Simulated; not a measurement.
NbO$_{2}$ under pressure: fit and missing row

NbO$_{2}$, P4_2/mnm, a = 4.963 Å, c = 2.919 Å. The structure is a Materials Project entry; whether it is the stable form wasn't checked. The program: PBE, PAW, 420 eV, Γ-centred 8×8×12 mesh on 6 atoms, Gaussian smearing 0.10 eV; no spin polarisation. Cell and atoms are relaxed at each pressure, and no other structure is tried, so the rows at high pressure may lie past a change of phase.

| V (Å³/atom) | P (GPa) |
| --- | --- |
| ? | 40.01 |
| 11.146 | 20.00 |
| 11.524 | 10.00 |
| 11.743 | 4.97 |
| 11.883 | 2.01 |
| 11.983 | 0.00 |
| 12.088 | -2.01 |

Problem. Take V0 = 11.983 Å³/atom, fit the third-order Birch–Murnaghan form to the other rows, and predict the missing volume.

Solution. With the Eulerian strain f = ½[(V0/V)^(2/3) − 1] and y = P/[3f(1 + 2f)^(5/2)], the form is the line y = B0 + 1.5 B0 (B0′ − 4) f. Rows (f, y): 0.02473, 238.9; 0.01319, 236.8; 0.00679, 235.9; 0.00280, 236.0; -0.00290, 234.4. Means f = 0.008922, y = 236.40; Σ(Δf)² = 0.0004499, ΣΔfΔy = 0.06839; the slope is their ratio. y = 235.0 + 152.0 f GPa, so B0 = 235.0 GPa and B0′ = 4 + 2 × (152.0)/(3 × 235.0) = 4.43. P = 40.01 GPa is met at f = 0.04456 (y = 241.77), so V = V0 (1 + 2f)^(−3/2) = 10.543 Å³/atom. The run gave 10.542 Å³/atom, so the fit is 0.001 Å³/atom too high, a small miss on the scale of the series. The form still works here, 91 % of the fitted range beyond its end.

Spin polarisation was left out, and a magnetic state may lie lower.

Cost: 7 runs of about 7.1 core-minutes in all, on Intel Xeon Platinum 8259CL (Skylake/Cascade Lake) (shared hosts).